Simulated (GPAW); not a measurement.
KF (Carobbiite) in GPAW: the effect of target pressure

The system is KF (Carobbiite).

```
CELL_PARAMETERS angstrom
0.00000 2.67185 2.67185
2.67185 0.00000 2.67185
2.67185 2.67185 0.00000
ATOMIC_POSITIONS crystal
K 0.00000 0.00000 0.00000
F 0.50000 0.50000 0.50000
```

Alike in all runs:

| Quantity | Value |
| --- | --- |
| Program | GPAW 26.7.0 |
| Task | relaxation of cell and atoms |
| Functional | PBEsol |
| Potentials or basis | PAW data sets generated in the run's folder for this functional |
| Cutoff | 800 eV |
| Basis | pw |
| k mesh | 9 × 9 × 9 |
| Occupations | fermi-dirac, width 0.05 eV |
| Spin | no spin polarisation |

Each run relaxes the cell or the atoms first.

```csv
target pressure,target pressure,relaxed volume (Å³/atom),gap on the mesh (eV)
0 GPa,-,18.18,6.29
2 GPa,2 GPa,?,?
5 GPa,5 GPa,16.41,6.86
10 GPa,10 GPa,15.29,7.28
20 GPa,20 GPa,13.83,7.85
30 GPa,30 GPa,12.88,7.76
```

Question: What does the run with target pressure 2 GPa give?

Answer: Relaxed volume 17.39 Å³/atom; gap on the mesh 6.53 eV.

Worked out: In Murnaghan's law V^(-B') rises as a straight line in P. The other rows fit best with B' = 4.1, V0 = 18.18 Å³/atom and B0 = 40 GPa, which gives 17.36 Å³/atom at 2 GPa, against the run's 17.39. A parabola through the other rows of the gap on the mesh, of slope 0.12 eV per GPa there, gives 6.53 eV, against the run's 6.53.

Caveats: the real-space grid changes only in steps as the cell moves; an odd mesh through Γ misses points on the zone boundary, where band edges often lie; the volume moved by over 15 % at a fixed basis, so the end points are rough (some runs).

Runs at the PBE level aren't shown here.

Cost: 6 timed runs behind this (PBEsol cell relaxation; inputs of 2 atoms) took 26 to 42 s of wall time each (median 42 s), on one thread of Intel Xeon 6975P-C (Granite Rapids). The hosts were shared with other jobs, which can slow a run.
